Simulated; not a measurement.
Input of a run:

File input.yaml:

```yaml
crystal:
  lattice:
    - [3.65, 0.0, 0.0]
    - [-1.825, 3.1609927238, 0.0]
    - [0.0, 0.0, 12.3]
  atoms:
    - { symbol: As, position: [0.6666666667, 0.3333333333, 0.25] }
    - { symbol: As, position: [0.3333333333, 0.6666666667, 0.75] }
    - { symbol: As, position: [0.0, 0.0, 0.5] }
    - { symbol: As, position: [0.0, 0.0, 0.0] }
    - { symbol: Ti, position: [0.6666666667, 0.3333333333, 0.875] }
    - { symbol: Ti, position: [0.3333333333, 0.6666666667, 0.375] }
    - { symbol: Ti, position: [0.6666666667, 0.3333333333, 0.625] }
    - { symbol: Ti, position: [0.3333333333, 0.6666666667, 0.125] }
hamiltonian:
  xc: pbesol
  pseudopotentials: { kind: paw }
kpoints:
  mp_grid: { grid: [8, 8, 3] }
  band_path:
    path:
      - [[0.0, 0.0, 0.0], [0.5, 0.0, 0.0], [0.3333333333, 0.3333333333, 0.0], [0.0, 0.0, 0.0], [0.0, 0.0, 0.5], [0.5, 0.0, 0.5], [0.3333333333, 0.3333333333, 0.5], [0.0, 0.0, 0.5]]
      - [[0.5, 0.0, 0.5], [0.5, 0.0, 0.0]]
      - [[0.3333333333, 0.3333333333, 0.0], [0.3333333333, 0.3333333333, 0.5]]
    npoints: 10
scf:
  occupations: { method: fermi_dirac, width: 0.05 }
  n_extra_bands: 20
output:
  forces: true
  stress: true
  eigenvalues: true
  fatbands: true
  write_density: true
  write_potential: true
  elf: true
  volumetric_format: npy
```

Potentials or basis: built-in PAW.

The run is started by

```sh
$ dft run input.yaml --threads 4 --pin off --max-ram 11264MiB --backend cpu --events-out ev --progress --plain --runs-dir out
```

(1) What does it give for the largest force?

(2) What does it give for the band gap on the k mesh?

(3) Estimate the pressure.

Results:

(1) 0.891 eV/Å.

(2) none (metal or under the smearing width).

(3) -5.9 GPa.

Caveat: the PAW data sets come from PBE, with cores solved anew for the run's functional, which leaves a small shift of forces and pressure.

Timing: the PBEsol band structure behind this (8 atoms in its input) took 6.8 s of wall time on 4 threads of Intel Xeon 6975P-C (Granite Rapids), with a peak memory of 0.94 GiB. The host was shared, so the time is rough. The program was a development build.
